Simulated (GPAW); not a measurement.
# PbO (Litharge) (P4/nmm) in GPAW: convergence with response cutoff (eV)

Aim: find how far response cutoff (eV) must go before the results for PbO (Litharge) settle, at PBE. This setting moves, with any that are tied to it; all else stays.

All numbers are computed with GPAW 26.7.0; they aren't measurements. Logs are shortened: lines on timing, memory, paths and dates and some standing lists are left out, and cuts for length are marked. The log counts tension as positive stress, the text compression.

## 1. The structure

Symmetry: P4/nmm, No. 129, tetragonal system. Conventional cell: a = 3.990 Å, b = 3.990 Å, c = 5.010 Å, α = 90.00°, β = 90.00°, γ = 90.00°. Around Pb (site symmetry 4mm) lie 4 O at 2.33 Å. O (site symmetry -4m2) has 4 Pb at 2.33 Å as nearest neighbours.

## 2. With response cutoff (eV) 10

Input file run.py:

```python
import numpy as np
from ase.dft.bandgap import bandgap
from ase.io import read, write
from gpaw import GPAW, PW
from gpaw.response.df import DielectricFunction

atoms = read('PbO.cif')

calc = GPAW(mode=PW(600),
            xc='PBE',
            kpts={'size': (6, 6, 5), 'gamma': True},
            occupations={'name': 'fermi-dirac', 'width': 0.001},
            nbands=33,
            convergence={'density': 1e-06},
            maxiter=150,
            txt='gpaw.txt')
atoms.calc = calc
energy = atoms.get_potential_energy()
calc.write('gs.gpw')
write('result.traj', atoms)
print(f'Energy: {energy:.6f} eV')
print('Fermi level:', round(calc.get_fermi_level(), 4), 'eV')
print(f'Gap: {bandgap(calc)[0]:.4f} eV, direct: {bandgap(calc, direct=True)[0]:.4f} eV')

for size in [(4, 4, 3)]:
    name = 'x'.join(str(n) for n in size)
    dense = calc.fixed_density(kpts={'size': size, 'gamma': True},
                               nbands=74, convergence={'bands': 68, 'eigenstates': 1e-7},
                               update_fermi_level=True, txt=f'dense-{name}.txt')
    dense.write(f'{name}.gpw', mode='all')
    df = DielectricFunction(f'{name}.gpw', frequencies=np.array([0.0]), hilbert=False, eta=0.001,
                            ecut=10, nbands=68, intraband=False, txt=f'df-{name}.txt')
    for xc in ['RPA']:
        for direction in ['x', 'y', 'z', [0, 1, 1], [1, 0, 1], [1, 1, 0]]:
            e0, e = df.get_macroscopic_dielectric_constant(xc=xc, direction=direction)
            print(f'{name} {xc} {direction}: {e0:.4f} without, {e:.4f} with local fields')
```

Input file PbO.cif:

```cif
data_PbO
_cell_length_a 3.99000000
_cell_length_b 3.99000000
_cell_length_c 5.01000000
_cell_angle_alpha 90.00000000
_cell_angle_beta 90.00000000
_cell_angle_gamma 90.00000000
_space_group_name_H-M_alt 'P4/nmm'
_space_group_name_Hall 'P 4ab 2ab -1ab'
_space_group_IT_number 129
loop_
_space_group_symop_operation_xyz
'x,y,z'
'-y+1/2,x+1/2,z'
'-x,-y,z'
'y+1/2,-x+1/2,z'
'x+1/2,-y+1/2,-z'
'-y,-x,-z'
'-x+1/2,y+1/2,-z'
'y,x,-z'
'-x+1/2,-y+1/2,-z'
'y,-x,-z'
'x+1/2,y+1/2,-z'
'-y,x,-z'
'-x,y,z'
'y+1/2,x+1/2,z'
'x,-y,z'
'-y+1/2,-x+1/2,z'
loop_
_atom_site_label
_atom_site_type_symbol
_atom_site_symmetry_multiplicity
_atom_site_Wyckoff_symbol
_atom_site_fract_x
_atom_site_fract_y
_atom_site_fract_z
_atom_site_occupancy
Pb1 Pb 2 c 0.5000000000 0.0000000000 0.7600000000 1
O1 O 2 a 0.5000000000 0.5000000000 0.0000000000 1
```

Potentials or basis: GPAW PAW data sets (gpaw-data 1.2.1), pw.

Run with:

```
> OMP_NUM_THREADS=1 python run.py
```

gpaw.txt:

```text
__  _  _
 | _ |_)|_||  |
 |__||  | ||/\| - 26.7.0

Input parameters:
  mode=PW(ecut=600.0),
  convergence={'density': 1e-06},
  kpts=MonkhorstPack(size=(6, 6, 5), gamma=True),
  maxiter=150,
  nbands=33,
  occupations=Occupations(name='fermi-dirac', width=0.001),
  xc=XC(name='PBE')

Diagonalizing LCAO Hamiltonian
Converting LCAO to pw mode
   .---------.
  /|         |
 * |         |
 | |  Pb     |
 | |         |
 | |         |
 |Pb---------.
 |/    O    /
 O---------*

Atoms  # Å, Bohr magnetons
|   | symbol |        x |        y |        z |    initial magnetic moments |
|---|--------|----------|----------|----------|-----------------------------|
| 0 |     Pb | 1.995000 | 0.000000 | 3.807600 | ( 0.0000,  0.0000,  0.0000) |
| 1 |     Pb | 0.000000 | 1.995000 | 1.202400 | ( 0.0000,  0.0000,  0.0000) |
| 2 |      O | 1.995000 | 1.995000 | 0.000000 | ( 0.0000,  0.0000,  0.0000) |
| 3 |      O | 0.000000 | 0.000000 | 0.000000 | ( 0.0000,  0.0000,  0.0000) |

Unit cell  # Å
| periodic |        x |        y |        z |  lengths |    angles |
|----------|----------|----------|----------|----------|-----------|
|      yes | 3.990000 | 0.000000 | 0.000000 | 3.990000 | 90.000000 |
|      yes | 0.000000 | 3.990000 | 0.000000 | 3.990000 | 90.000000 |
|      yes | 0.000000 | 0.000000 | 5.010000 | 5.010000 | 90.000000 |

Number of symmetries: 8
Symmetry operations  # r_c * U_cc + t_c -> r_c
|   | kind |            matrix            |
|---|------|------------------------------|
| 0 |  E   |  1, 0, 0,  0, 1, 0,  0, 0, 1 |
| 1 |  σ   |  1, 0, 0,  0,-1, 0,  0, 0, 1 |
| 2 |  C2  |  0, 1, 0,  1, 0, 0,  0, 0,-1 |
| 3 |  S4  |  0, 1, 0, -1, 0, 0,  0, 0,-1 |
| 4 |  S4  |  0,-1, 0,  1, 0, 0,  0, 0,-1 |
| 5 |  C2  |  0,-1, 0, -1, 0, 0,  0, 0,-1 |
| 6 |  σ   | -1, 0, 0,  0, 1, 0,  0, 0, 1 |
| 7 |  C2  | -1, 0, 0,  0,-1, 0,  0, 0, 1 |

BZ-sampling:
  Number of BZ points: 180
  Number of IBZ points: 30
[... 87 lines left out ...]
    |    s |        |       3.251 |    0.688 |
    |    p |        |      18.182 |    0.598 |
    |    d |        |       0.000 |    0.619 |

    Using partial waves for O as LCAO basis

Reference energy: -1138630.631331  # eV

eigensolver:
  PPCG
  Converge bands: occupied
  niter=2

density mixing:
  MSR1-Mixer
  Pratt-step length: 0.05
  Maximum mixing coefficient: 0.75
  Old densities: 10
  SVD Regularization: 0.005
  Good broyden scale: 1.0
  Trust region scale: 1.0
  Backstep threshold: 4.0
  History deletion threshold: 6.0
  Fourier metric: weight=20.0, sigma=0.015

occupation numbers:
  Fermi-Dirac:
    width: 0.0010  # eV

poisson solver:
  ecut: 4800.0  # eV

xc functional:
  name: PBE with 2 nearest neighbor stencil

convergence criteria:
- Maximum integral of absolute [dens]ity change: 1e-06 electrons / valence electron
- Maximum [total energy] change in last 3 cyles: 0.0005 eV / valence electron
- Maximum integral of absolute [eigenst]ate change: 4e-08 eV^2 / valence electron
maximum number of iterations: 150

SCF iterations
|iter     | |      energy | eigst |  dens |
|---------|-|-------------|-------|-------|
|iter:   1| |  -26.327300 | +0.05 |       |
|iter:   2| |  -24.950048 | -1.27 | -0.97 |
|iter:   3| |  -22.286680 | -0.66 | -1.03 |
|iter:   4| |  -22.254423 | -2.63 | -1.51 |
|iter:   5| |  -22.251761 | -2.61 | -1.72 |
|iter:   6| |  -22.251805c| -3.63 | -2.53 |
|iter:   7| |  -22.252014c| -4.81 | -2.98 |
|iter:   8| |  -22.252002c| -5.59 | -3.57 |
|iter:   9| |  -22.252002c| -6.27 | -4.19 |
|iter:  10| |  -22.252001c| -6.89 | -4.34 |
|iter:  11| |  -22.252001c| -8.18c| -4.73 |
|iter:  12| |  -22.252001c| -8.21c| -5.30 |
|iter:  13| |  -22.252001c| -8.84c| -6.04c|

Converged in 13 steps
Energy contributions relative to reference atoms: (reference = -1138630.631331)

Energy contributions:
  Kinetic:          42.487615
  Coulomb:         -41.272580
  Zero:              0.046835
  External:          0.000000
  Xc:              -23.513871
  Entropy:          -0.000000
  Spinorbit:         0.000000
  ----------------------------
  Free energy:     -22.252001
  Extrapolated:    -22.252001

dipole moment: (-27.954141, -27.954141, -28.193417)  # |e|*Ang

Fermi level: 5.676
Eigenvalues  # (at kpt = [0.000, 0.000, 0.000])
| band index |      eig [eV] | occ [0-2] |
|------------|---------------|-----------|
|          0 |       -12.650 |     2.000 |
|        ... |               |           |
|         12 |        -1.459 |     2.000 |
|         13 |        -1.071 |     2.000 |
|         14 |         1.421 |     2.000 |
|         15 |         1.421 |     2.000 |
|         16 |         3.941 |     2.000 |
|         17 |         4.011 |     2.000 |
[... 8 lines left out ...]
|         26 |        13.083 |     0.000 |
|         27 |        13.668 |     0.000 |
|        ... |               |           |
|         32 |        21.710 |     0.000 |

Gap: 1.127 eV
Transition (v -> c):
  (s=0, k=0, n=19, [0.00, 0.00, 0.00]) -> (s=0, k=27, n=20, [0.50, 0.50, 0.00])
Direct/indirect transitions are different
Direct gap: 2.137 eV
Transition at: (s=0, k=27, n=19, [0.50, 0.50, 0.00])
# Writing to gs.gpw (mode='')
```

df-4x4x3.txt:

```text
FrequencyGridDescriptor(from 0.000 to 0.000 eV, 1 points)
FrequencyGridDescriptor(from 0.000 to 0.000 eV, 1 points)

Calculating chi0 body with:
    Ground state adapter containing:
    Number of spins: 1
    Number of kpoints: 48
    Number of irreducible kpoints: 12
    Number of completely occupied states: 20
    Number of partially occupied states: 20

    Linear response parametrization:
    q_c: [0.0, 0.0, 0.0]
    Number of frequency points: 1
    Planewave cutoff: 10.0
    Number of bands: 68
    Number of planewaves: 7
    Broadening (eta): 0.001

Integrating chi0 body.

Symmetries of q_c:
    Direct symmetries (Uq -> q): 8
    Indirect symmetries (TUq -> q): 8
In total 16 allowed symmetries.

Integral kind: response function

Calculating chi0 optical extensions with:
    Ground state adapter containing:
    Number of spins: 1
    Number of kpoints: 48
    Number of irreducible kpoints: 12
    Number of completely occupied states: 20
    Number of partially occupied states: 20

    Linear response parametrization:
    Number of frequency points: 1
    Planewave cutoff: 10.0
    Number of bands: 68
    Number of planewaves: 7
    Broadening (eta): 0.001
Integrating chi0 head and wings.

Symmetries of q_c:
    Direct symmetries (Uq -> q): 8
    Indirect symmetries (TUq -> q): 8
In total 16 allowed symmetries.

Integral kind: response function wings

Finished calculating chi0
```

It took 2.8 min on 1 thread of Arm Neoverse V1, shared host; peak memory 0.41 GiB.

Results:

```
Free energy                             : -22.2520 eV
Band gap on the k mesh                  : 1.13 eV, indirect (least direct gap 2.14 eV)
Electronic dielectric tensor (diagonal) : 7.55, 7.55, 6.32
```

## 3. With response cutoff (eV) 20

Edit run.py of step 2 so:

```diff
@@ -31,3 +31,3 @@
     df = DielectricFunction(f'{name}.gpw', frequencies=np.array([0.0]), hilbert=False, eta=0.001,
-                            ecut=10, nbands=68, intraband=False, txt=f'df-{name}.txt')
+                            ecut=20, nbands=68, intraband=False, txt=f'df-{name}.txt')
     for xc in ['RPA']:
```

PbO.cif is that of step 2.

Potentials or basis: GPAW PAW data sets (gpaw-data 1.2.1), pw.

Run with:

```
> OMP_NUM_THREADS=1 python run.py
```

Wall time 2.8 min (1 thread of Arm Neoverse V1, shared host); peak memory 0.41 GiB.

Results:

- Free energy: -22.2520 eV
- Band gap on the k mesh: 1.13 eV, indirect (least direct gap 2.14 eV)
- Electronic dielectric tensor (diagonal): 7.12, 7.12, 5.94

## 4. With response cutoff (eV) 30

Edit run.py of step 3 so:

```diff
@@ -31,3 +31,3 @@
     df = DielectricFunction(f'{name}.gpw', frequencies=np.array([0.0]), hilbert=False, eta=0.001,
-                            ecut=20, nbands=68, intraband=False, txt=f'df-{name}.txt')
+                            ecut=30, nbands=68, intraband=False, txt=f'df-{name}.txt')
     for xc in ['RPA']:
```

PbO.cif is that of step 3.

Run with:

```
> OMP_NUM_THREADS=1 python run.py
```

Run time: 2.9 min. Hardware: 1 thread of Arm Neoverse V1, shared host; peak memory 0.41 GiB.

The run converged. Its results:

```yaml
Free_energy: -22.2520 eV
Band_gap_on_the_k_mesh: 1.13 eV, indirect (least direct gap 2.14 eV)
Electronic_dielectric_tensor_diagonal: 6.90, 6.90, 5.88
```

## 5. With response cutoff (eV) 50

Edit run.py of step 4 so:

```diff
@@ -31,3 +31,3 @@
     df = DielectricFunction(f'{name}.gpw', frequencies=np.array([0.0]), hilbert=False, eta=0.001,
-                            ecut=30, nbands=68, intraband=False, txt=f'df-{name}.txt')
+                            ecut=50, nbands=68, intraband=False, txt=f'df-{name}.txt')
     for xc in ['RPA']:
```

PbO.cif is that of step 4.

Run with:

```
> OMP_NUM_THREADS=1 python run.py
```

Wall time 2.7 min (1 thread of Arm Neoverse V1, shared host); peak memory 0.42 GiB.

Results (log left out):

* Free energy: -22.2520 eV
* Band gap on the k mesh: 1.13 eV, indirect (least direct gap 2.14 eV)
* Electronic dielectric tensor (diagonal): 6.87, 6.87, 5.85

## 6. With response cutoff (eV) 80

Edit run.py of step 5 so:

```diff
@@ -31,3 +31,3 @@
     df = DielectricFunction(f'{name}.gpw', frequencies=np.array([0.0]), hilbert=False, eta=0.001,
-                            ecut=50, nbands=68, intraband=False, txt=f'df-{name}.txt')
+                            ecut=80, nbands=68, intraband=False, txt=f'df-{name}.txt')
     for xc in ['RPA']:
```

PbO.cif is that of step 5.

Potentials or basis: GPAW PAW data sets (gpaw-data 1.2.1), pw.

Run with:

```
> OMP_NUM_THREADS=1 python run.py
```

Wall time 2.9 min (1 thread of Arm Neoverse V1, shared host); peak memory 0.42 GiB.

The run converged. Its results:

* Free energy: -22.2520 eV
* Band gap on the k mesh: 1.13 eV, indirect (least direct gap 2.14 eV)
* Electronic dielectric tensor (diagonal): 6.83, 6.83, 5.83

## 7. With response cutoff (eV) 120

Edit run.py of step 6 so:

```diff
@@ -31,3 +31,3 @@
     df = DielectricFunction(f'{name}.gpw', frequencies=np.array([0.0]), hilbert=False, eta=0.001,
-                            ecut=80, nbands=68, intraband=False, txt=f'df-{name}.txt')
+                            ecut=120, nbands=68, intraband=False, txt=f'df-{name}.txt')
     for xc in ['RPA']:
```

PbO.cif is that of step 6.

Run with:

```
> OMP_NUM_THREADS=1 python run.py
```

Run time: 2.9 min. Hardware: 1 thread of Arm Neoverse V1, shared host; peak memory 0.43 GiB.

The run converged. Its results:

| Item | Value |
| --- | --- |
| Free energy | -22.2520 eV |
| Band gap on the k mesh | 1.13 eV, indirect (least direct gap 2.14 eV) |
| Electronic dielectric tensor (diagonal) | 6.74, 6.74, 5.78 |

## 8. With response cutoff (eV) 160

Edit run.py of step 7 so:

```diff
@@ -31,3 +31,3 @@
     df = DielectricFunction(f'{name}.gpw', frequencies=np.array([0.0]), hilbert=False, eta=0.001,
-                            ecut=120, nbands=68, intraband=False, txt=f'df-{name}.txt')
+                            ecut=160, nbands=68, intraband=False, txt=f'df-{name}.txt')
     for xc in ['RPA']:
```

PbO.cif is that of step 7.

Run with:

```
> OMP_NUM_THREADS=1 python run.py
```

It took 2.9 min on 1 thread of Arm Neoverse V1, shared host; peak memory 0.44 GiB.

It converged, with:

```
Free energy                             : -22.2520 eV
Band gap on the k mesh                  : 1.13 eV, indirect (least direct gap 2.14 eV)
Electronic dielectric tensor (diagonal) : 6.71, 6.71, 5.76
```

## 9. Result

```csv
response cutoff (eV),dielectric constant,SCF cycles,CPU time (s),peak memory (GiB)
10,7.135,13,170,0.41
20,6.725,13,170,0.41
30,6.557,13,170,0.41
50,6.529,13,160,0.42
80,6.494,13,180,0.42
120,6.421,13,180,0.43
160,6.391,13,180,0.44
```

Against the tightest run, the dielectric constant stays within 0.05 from 120 on. The tightest run that finished is the yardstick and may itself not be fully converged.

Caveats: the long-wavelength limit can be off by a per cent or two; spin-orbit coupling is left out, which as a rule narrows the gap of such compounds by several tenths of an eV; an odd mesh through Γ misses points on the zone boundary, where band edges often lie.
